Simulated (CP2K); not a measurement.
## Ir2P: energy against volume and a worked fit

Symmetry: Fm-3m, No. 225, cubic system. Conventional cell: a = 5.535 Å, b = 5.535 Å, c = 5.535 Å, α = 90.00°, β = 90.00°, γ = 90.00°. Around Ir (site symmetry -43m) lie 4 P at 2.40 Å. P (site symmetry m-3m) has 8 Ir at 2.40 Å as nearest neighbours.

The cell was scaled at fixed shape and fractions and run with CP2K, GTH_POTENTIALS Ir GTH-PADE-q17, P GTH-PADE-q5; TZVP-MOLOPT-PBE-GTH basis; LDA, k mesh 8 × 8 × 8 on the cell of 3 atoms, fermi-dirac occupations of 0.1 eV, no spin polarisation, no spin-orbit coupling. Energies are those that the program minimises, any entropy of the smearing included. For a metal such a mesh isn't converged to the digits shown.

| V (Å³/atom) | energy over the lowest row (meV/atom) |
| --- | --- |
| 13.2831 | 19.53 |
| 13.5657 | 3.16 |
| 13.8483 | 0.00 |
| 14.1310 | ? |
| 14.4136 | 28.18 |
| 14.6962 | 57.22 |
| 14.9788 | 94.80 |

**Question.** Fit the third-order Birch-Murnaghan form, give V0, B0 and B′, and predict the energy left open.

**Answer.** With y = (V0/V)^(2/3), E = E0 + (9 V0 B0/16) [(y - 1)³ B′ + (y - 1)² (6 - 4y)]. Least squares through the rows shown give V0 = 13.7774 Å³/atom, E0 = -0.37 meV, B0 = 337.3 GPa (1 eV/Å³ = 160.218 GPa) and B′ = 4.28, with a largest miss of 0.02 meV. At V = 14.1310 the form with these constants gives 8.77 meV; the run gave 8.74 meV an atom. Measured modulus: 306 GPa at 300 K (pmc:4764854, doi:10.1038/srep21787), so the fit lies +10.2 % from it. The runs are for a static lattice.

Run time: the LDA equation of state behind this (3 atoms in its input) took 9 min of wall time on one thread of Arm Neoverse V2. The host was shared with other jobs, which can slow a run.
